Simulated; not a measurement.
Input and command of a calculation (plane waves; scalar-relativistic PAW potentials unless the input names others):

```yaml
crystal:
  lattice:
    - [3.2493987239, 0.0, 0.0]
    - [-1.6246993619, 2.8140618419, 0.0]
    - [0.0, 0.0, 5.2038]
  atoms:
    - { symbol: Zn, position: [0.3333333333, 0.6666666667, 0.0] }
    - { symbol: Zn, position: [0.6666666667, 0.3333333333, 0.5] }
    - { symbol: O, position: [0.2933555339, 0.5867110677, 0.3821] }
    - { symbol: O, position: [0.6666666667, 0.3333333333, 0.8821] }
basis:
  ecutwfc: 420
kpoints:
  mp_grid: { grid: [12, 12, 6] }
hamiltonian:
  xc: pbe
scf:
  occupations: { method: gaussian, width: 0.05 }
output:
  forces: true
  eigenvalues: true
  stress: true
```

```bash
dft run input.yaml --threads 1 --pin off --max-ram 2560MiB --backend cpu --events-out ev --progress --plain --runs-dir out
```

Abridged log:
```
Pseudopotentials: kind: paw
Pseudopotential: Zn, paw, valence charge 12, recommended cutoff 420 eV (normal)
Pseudopotential: O, paw, valence charge 6, recommended cutoff 420 eV (normal)
Functional definition: PBE
Crystal: 4 atoms, lattice volume = 47.584 Å³
Basis set: ecut = 420 eV, 941 PW (Γ), exchange–correlation on 48×48×72 points (8 copies of the dense FFT grid, shifted against one another)
Bands: 22, of which v1, the nominal top of the filled ones, is band 18 counted from 1 (17 counted from 0)
Symmetry: 2 space group operations
Space group: Cm (ITA 8), of the structure as read, at distance tolerance 3.6e-5 Å
k-points: 242 of 864 (time reversal used)
Initial density: superposition of atomic densities (neutral atoms: chi_scale 0, normalization atom), corrected by the library's trained network
Initial wavefunctions: pseudopotential atomic-orbital guess
Functional: x = pbe(κ = 0.804, μ = 0.21951497), c = pbe(β = 0.06672455)
SCF iter   1: F=—  HF=-7773.512393 eV  |F-HF|=—  |Δ(HF+E_count)|=         —  Δρ=9.06e-4  dr2=1.47e-4  ethr=1.77e-3  ⟨swp⟩=6.0  Hψ=23363  notcnv=0
SCF iter   2: F=—  HF=-7773.513865 eV  |F-HF|=—  |Δ(HF+E_count)|=   1.47e-3  Δρ=4.99e-4  dr2=4.92e-5  ethr=4.09e-7  ⟨swp⟩=2.9  Hψ=13753  notcnv=0
SCF iter   3: F=—  HF=-7773.513962 eV  |F-HF|=—  |Δ(HF+E_count)|=   9.70e-5  Δρ=2.88e-4  dr2=2.03e-5  ethr=1.37e-7  ⟨swp⟩=2.0  Hψ=9196  notcnv=0
SCF iter   4: F=—  HF=-7773.514003 eV  |F-HF|=—  |Δ(HF+E_count)|=   4.09e-5  Δρ=9.92e-5  dr2=3.35e-6  ethr=5.64e-8  ⟨swp⟩=2.0  Hψ=9573  notcnv=0
SCF iter   5: F=—  HF=-7773.514003 eV  |F-HF|=—  |Δ(HF+E_count)|=   9.81e-9  Δρ=2.75e-5  dr2=3.17e-7  ethr=9.29e-9  ⟨swp⟩=2.2  Hψ=9408  notcnv=0
SCF iter   6: F=-7773.514003 eV  HF=-7773.514003 eV  |F-HF|=6.67e-8  |Δ(HF+E_count)|=   2.23e-7  Δρ=1.52e-5  dr2=7.80e-8  ethr=2.78e-10  ⟨swp⟩=5.3  Hψ=23799  notcnv=0
SCF 1 converged in 6 iterations: F = -7773.514003 eV  dr2 = 7.80e-8
SCF converged after 6 iterations
Free energy (F): -7773.514003 eV
Harris-Foulkes:  -7773.514003 eV  (|F-HF|=6.67e-8)
Internal energy: -7773.514003 eV  (E = F + TS)
E sigma→0 (E₀):  -7773.514003 eV
Fermi energy:    7.657413 eV
--- Forces (eV/Å), atoms counted from 1 ---
  atom   1  Zn     0.00000000    -0.00514222     0.10907828
  atom   2  Zn     0.00000000    -0.97763281     0.31330008
  atom   3  O      0.00000000     1.15251056    -0.42879704
  atom   4  O      0.00000000    -0.16972946     0.00641221
--- Stress (GPa, compression-positive) ---
       12.478669       0.000000       0.000000
        0.000000       1.607374      -1.878436
        0.000000      -1.878437       5.476176
  P = ⅓ Tr σ = 6.5207 GPa (65.207 kbar)
```

Apart from outputs and empty bands, the input differs from a reference run on usual settings in hamiltonian.xc: "lda" → "pbe". The reference, at the same geometry (not necessarily relaxed), gave pressure -5.50 GPa, largest force 1.118 eV/Å, gap on the mesh 0.79 eV. This run converged in 6 SCF iterations (reference: 8) with a total energy on another zero, pressure 6.52 GPa, largest force 1.230 eV/Å, gap on the mesh 0.85 eV.

It took 25 s on 1 thread of Intel(R) Xeon(R) Platinum 8259CL CPU @ 2.50GHz (Skylake/Cascade Lake), on a shared host, peak memory 0.57 GiB.